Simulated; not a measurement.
# Two inputs for AlPO4

Cell: an entry of the Crystallography Open Database (COD), taken as it stands.

```cif
data_AlPO4
_symmetry_space_group_name_H-M 'P3_121'
_symmetry_Int_Tables_number 152
_cell_length_a 4.9270
_cell_length_b 4.9270
_cell_length_c 10.9180
_cell_angle_alpha 90.000
_cell_angle_beta 90.000
_cell_angle_gamma 120.000
loop_
_atom_site_label
_atom_site_type_symbol
_atom_site_symmetry_multiplicity
_atom_site_Wyckoff_symbol
_atom_site_fract_x
_atom_site_fract_y
_atom_site_fract_z
Al Al 3 a 0.4651 0.0000 0.3333
P P 3 b 0.4655 0.0000 0.8333
O7 O 6 c 0.4146 0.2593 0.8824
O13 O 6 c 0.4189 0.2933 0.3970
```

One atom of each set is listed.

Reference run. Computed with an electronic-structure code: DFT, PBE, plane waves and PAW, scalar-relativistic, 420 eV cutoff, Γ-centred 5×5×2 k-points, Fermi–Dirac smearing 0.02 eV.

(1) The input is changed as follows: `scf.initial_density.chi_scale`: not typed → 0.1; `scf.occupations.method`: fermi_dirac → cold; `scf.occupations.width`: 0.02 → 0.1; `hamiltonian.xc`: pbe → pbesol. What happens to V_zz (10²¹ V/m²) and η?

## Answers

(1) 

```csv
site,V_zz reference,η reference,V_zz changed,η changed
Al,1.19,0.83,1.19,0.84
P,-0.72,0.62,-0.71,0.61
O7,10.04,0.15,9.84,0.15
O13,10.27,0.14,10.07,0.14
```

The largest change of V_zz is on O13, from 10.27 to 10.07. In per cent, |V_zz| changes by 0 on Al, -2 on P, -2 on O (all sites that start above 0.5). The gap of 6.0 eV is far wider than the smearing, so the levels stay full or empty whatever the smearing's form; with a small gap this would fail. Its pressure is 5 GPa, against 8 GPa in the reference run. SCF iterations: 7 and 9.

On the reference run: The calculated pressure of 8 GPa (PBE) comes largely from the unrelaxed atoms: it is 2.6 GPa once they are relaxed in the same cell. The largest force is 0.9 eV/Å, so the atoms aren't at the calculated equilibrium and relaxing them would move these values.

Cost: 3 timed runs behind this (inputs of 18 atoms) took 21 to 56 s of wall time each, on one thread of Intel Xeon Platinum 8488C (Sapphire Rapids). Launch command: `dft run input.yaml --threads 1 --pin off --max-ram 2560MiB --backend cpu --events-out ev --progress --plain --runs-dir out`. The hosts were shared, and the program was a development build.
